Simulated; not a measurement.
Runs of the program on TlBiSe2. The structure is trigonal, space group R-3m (No. 166). Conventional cell: a = 4.282 Å, b = 4.282 Å, c = 22.755 Å, α = 90.00°, β = 90.00°, γ = 120.00°. Around Bi (site symmetry -3m) lie 6 Se at 2.97 Å. Around Tl (site symmetry -3m) lie 6 Se at 3.28 Å. Se (site symmetry 3m) is surrounded by 3 Bi at 2.97 Å and 3 Tl at 3.28 Å. The cell comes from a database or a generator and needn't be the stable form of this composition.

```csv
task,level,cell,cutoff (eV),points for each segment of the path,gap on the mesh (eV),pressure (GPa),relaxed volume (Å³/atom),largest force (eV/Å)
band structure,revPBE,as given,420,14,0.26,(b),-,0.09
relaxation of cell and atoms,BLYP,relaxed,420,-,0.46,0.0,(c),-
band structure,BLYP,as given,420,14,(a),4.2,-,0.23
relaxation of cell and atoms,revPBE,relaxed,420,-,0.42,0.0,31.93,-
band structure,r2SCAN,as given,500,14,0.44,0.0,-,0.01
relaxation of cell and atoms,BLYP+D4,relaxed,420,-,0.66,0.0,32.42,-
relaxation of cell and atoms,BLYP+D3(BJ),relaxed,420,-,(d),0.0,29.71,0.01
```

Alike in all rows: potentials or basis built-in PAW; no spin polarisation; k mesh 7 × 7 × 7; smearing fermi-dirac 0.05 eV.

Task: Estimate the missing entries.

Result: (a) 0.28; (b) 2.3; (c) 33.30; (d) 0.20.

Caveats: spin-orbit coupling is left out, which as a rule narrows the gap of such compounds by several tenths of an eV; the PAW data sets come from PBE, with cores solved anew for the run's functional, which leaves a small shift of forces and pressure; odd divisions of the mesh miss points on the zone boundary, where band edges often lie, so the gap on the mesh can be too wide (some runs); the plane-wave basis is chosen anew once the cell has moved, so the energies of steps on either side of that aren't comparable (some runs).

A k mesh can miss the band edges, and the runs leave out spin-orbit coupling on Bi, Se, Tl.

Runs at the PBE level aren't shown here.

Wall time of the runs with 4 atoms in the input: revPBE band structure, 20 s; BLYP band structure, 20 s; r2SCAN band structure, 23 s; BLYP+D3(BJ) cell relaxation, 37 s; BLYP cell relaxation, 39 s; revPBE cell relaxation, 51 s; BLYP+D4 cell relaxation, 96 s. They ran on 2 threads of Intel Xeon at 2.7 GHz. Launch command: `dft run input.yaml --threads 2 --pin off --max-ram 5632MiB --backend cpu --events-out ev --progress --plain --runs-dir out`. The times give a sense of scale, and aren't a controlled comparison. The hosts were shared, and the program was a development build.
